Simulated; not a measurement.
Write the native input for the program that does the following.

```yaml
Task: band structure
Functional: PBEsol
Potentials_or_basis: built-in PAW
Cutoff: "420 eV (not typed: the program's choice for these potentials)"
k_mesh: 7 × 7 × 7
Occupations: fermi-dirac, width 0.05 eV
Spin: no spin polarisation
Path: "[[\"G\", \"X\", \"W\", \"K\", \"G\", \"L\", \"U\", \"W\", \"L\", \"K\"], [\"U\", \"X\"]]"
Points_for_each_segment_of_the_path: 14
```

LaTe:

```
La Te
1.0
     0.00000    3.21800    3.21800
     3.21800    0.00000    3.21800
     3.21800    3.21800    0.00000
La Te
1 1
Cartesian
  0.0000 0.0000 0.0000
  3.2180 3.2180 3.2180
```

These files were run (other wordings do the same):

input.yaml

```yaml
crystal:
  lattice:
    - [0.0, 3.218, 3.218]
    - [3.218, 0.0, 3.218]
    - [3.218, 3.218, 0.0]
  atoms:
    - { symbol: La, position: [0.0, 0.0, 0.0] }
    - { symbol: Te, position: [0.5, 0.5, 0.5] }
hamiltonian:
  xc: pbesol
  pseudopotentials: { kind: paw }
kpoints:
  mp_grid: { grid: [7, 7, 7] }
  band_path:
    path:
      - [[0.0, 0.0, 0.0], [0.5, 0.0, 0.5], [0.5, 0.25, 0.75], [0.375, 0.375, 0.75], [0.0, 0.0, 0.0], [0.5, 0.5, 0.5], [0.625, 0.25, 0.625], [0.5, 0.25, 0.75], [0.5, 0.5, 0.5], [0.375, 0.375, 0.75]]
      - [[0.625, 0.25, 0.625], [0.5, 0.0, 0.5]]
    npoints: 14
scf:
  occupations: { method: fermi_dirac, width: 0.05 }
  n_extra_bands: 6
output:
  forces: true
  stress: true
  eigenvalues: true
  fatbands: true
  write_density: true
  write_potential: true
  elf: true
  volumetric_format: npy
```

Potentials or basis: built-in PAW.

Run with:

```console
$ dft run input.yaml --threads 2 --pin off --max-ram 5632MiB --backend cpu --events-out ev --progress --plain --runs-dir out
```

Results of the run:

- Pressure: -1.2 GPa
- Band gap on the k mesh: none (metal or under the smearing width)

Caveat: spin-orbit coupling is left out, which moves the levels of the heavy elements; the PAW data sets come from PBE, with cores solved anew for the run's functional, which leaves a small shift of forces and pressure.

Run time: 4 s on 2 threads of Arm Neoverse V2 (shared host), peak memory 0.38 GiB.
